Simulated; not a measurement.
Here is an unrelaxed guess for Te4Pt3.

```xyz
7
Lattice="5.9579 0.0000 0.0000 -2.9789 5.1597 0.0000 0.0000 0.0000 7.2789" Properties=species:S:1:pos:R:3 pbc="T T T"
Te    2.9789    0.0000    0.0000
Te   -1.4895    2.5798    0.0000
Te    1.4895    2.5798    0.0000
Te    0.0000    0.0000    0.0000
Pt    2.9789    0.0000    3.6394
Pt   -1.4895    2.5798    3.6394
Pt    1.4895    2.5798    3.6394
```

These are results of an electronic-structure code, DFT PBE, scalar-relativistic, plane waves, PAW, not measurements. Plane waves to 420 eV, a k mesh through Γ of 3×3×4 on the computed 7-atom cell and Gaussian smearing (0.10 eV); no spin polarisation.

Energies over the elements count from the elements' standard structures at the same level, with no fitted energy shifts.

Question: Estimate its pressure, forces and energy as it stands.

Answer: The pressure is -1.7 GPa (the mean over three directions, positive in compression), the largest force is 0.00 eV/Å (symmetry fixes the atoms), and the energy is +1.28 eV/atom against the elements. The shortest distance is 2.98 Å.

Question: Is it a good guess?

Answer: A rough one: relaxing gains about 0.81 eV/atom (the start's value is from the coarse mesh, so the gain is rough) in 14 ionic steps and ends at +0.47 eV/atom on the finer mesh. The symmetry stays P6/mmm (No. 191). The volume per atom shrinks by 22.0 %, from 32.0 to 24.9 Å³. The shortest distance goes from 2.98 Å (Pt–Pt and Te–Te) to 2.61 Å (Te–Pt). The ratio c/a of the conventional cell changes by a factor of 0.69. Conventional cell: a = 6.218 Å, c = 5.214 Å. Te on a site of symmetry mmm has 2 Pt at 2.61 Å and 6 Te at 3.11 Å; Te on a site of symmetry 6/mmm has 6 Te at 3.11 Å; around Pt lie 2 Te at 2.61 Å and 4 Pt at 3.11 Å.

The last run used a 6×6×8 mesh (in the run's order of axes) for its 7-atom cell and Gaussian smearing of 0.10 eV. Spin–orbit coupling, which can matter for Pt and Te, is left out. The reference form of Te is held partly by dispersion forces, which this level lacks. The relaxation can't lower the symmetry of the start, and the grade says only how near the guess is to its own end. Symmetry constrained the relaxation, so the result can be a saddle point. Another cell of Te4Pt3 relaxed alike, in R-3m (a cell as deposited in COD), lies 0.84 eV/atom lower, so this cell isn't the stable form at this level.

Wall time of the runs with 7 atoms in the input, where recorded: PBE single point, 8.6 s; PBE cell relaxation (3 runs), 75 s to 9.3 min each. They ran on one thread of Intel Xeon Platinum 8259CL (Skylake/Cascade Lake). Launch command: `dft run input.yaml --threads 1 --pin off --max-ram 2560MiB --backend cpu --events-out ev --progress --plain --runs-dir out`. The times give a sense of scale, and aren't a controlled comparison. The hosts were shared with other jobs. The program was a development build.
